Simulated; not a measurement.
NbRu3:

```
CELL_PARAMETERS angstrom
2.77506 0.00000 0.00000
-1.38753 2.40327 0.00000
0.00000 0.00000 9.01327
ATOMIC_POSITIONS crystal
Ru 0.33333 0.66667 0.23509
Ru 0.33333 0.66667 0.76491
Ru 0.00000 0.00000 0.00000
Nb 0.00000 0.00000 0.50000
```

The cell comes from a database or a generator and needn't be the stable form of this composition.

Program: an electronic-structure code. Alike in all runs: task single point; level PBEsol; no spin polarisation; cell as given; k mesh 11 × 11 × 3; smearing fermi-dirac 0.05 eV. Hardware: 2 threads of Arm Neoverse V2, with other jobs on the host.

Task: Order these runs on this cell by their wall time, lowest first.
A. potentials or basis JTH PAW; cutoff (eV) 1800
B. potentials or basis built-in PAW earlier set; cutoff (eV) 708
C. potentials or basis built-in PAW; cutoff (eV) 420

Result: C (2.4 s), B (9 s), A (31 s).

Not every run made on this cell is shown here.
